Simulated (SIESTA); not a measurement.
# LaAs: equation of state with PBE

Crystal: LaAs.

```
La As
1.0
     0.00000    3.07550    3.07550
     3.07550    0.00000    3.07550
     3.07550    3.07550    0.00000
La As
1 1
Direct
  0.50000 0.50000 0.50000
  0.00000 0.00000 0.00000
```

```json
{
  "Program": "SIESTA 5.4.2",
  "Task": "equation of state",
  "Functional": "PBE",
  "Potentials or basis": "PseudoDojo 0.4 standard (PBE files)",
  "Basis": "DZP (energy shift 0.002 Ry; radii capped at 9.5 bohr)",
  "Grid cutoff": "800 Ry",
  "Energy shift": "0.002 Ry",
  "k mesh": "8 × 8 × 8",
  "Occupations": "fermi-dirac, width 0.05 eV",
  "Spin": "no spin polarisation"
}
```

```
Equilibrium volume                      : 30.26 Å³/atom
Bulk modulus                            : 63 GPa
Pressure derivative of the bulk modulus : 4.8 (rough: it moves with the points fitted)
```

Energy against volume, from the lowest point:
| volume (Å³/atom) | energy (meV/atom) |
| --- | --- |
| 27.345 | 67.36 |
| 27.927 | 41.16 |
| 28.508 | 22.54 |
| 29.090 | 9.86 |
| 29.672 | 2.32 |
| 30.254 | 0.00 |
| 30.836 | 2.27 |

All runs of the series together: 7.8 min on 1 thread of Arm Neoverse V1, on a shared host.

Caveat: semicore shells carry a single zeta, which can move pressures by several GPa and volumes by a few percent; the basis of atomic orbitals isn't converged, which shifts pressures, moduli and gaps. PBE usually gives volumes a little too large and moduli too small.
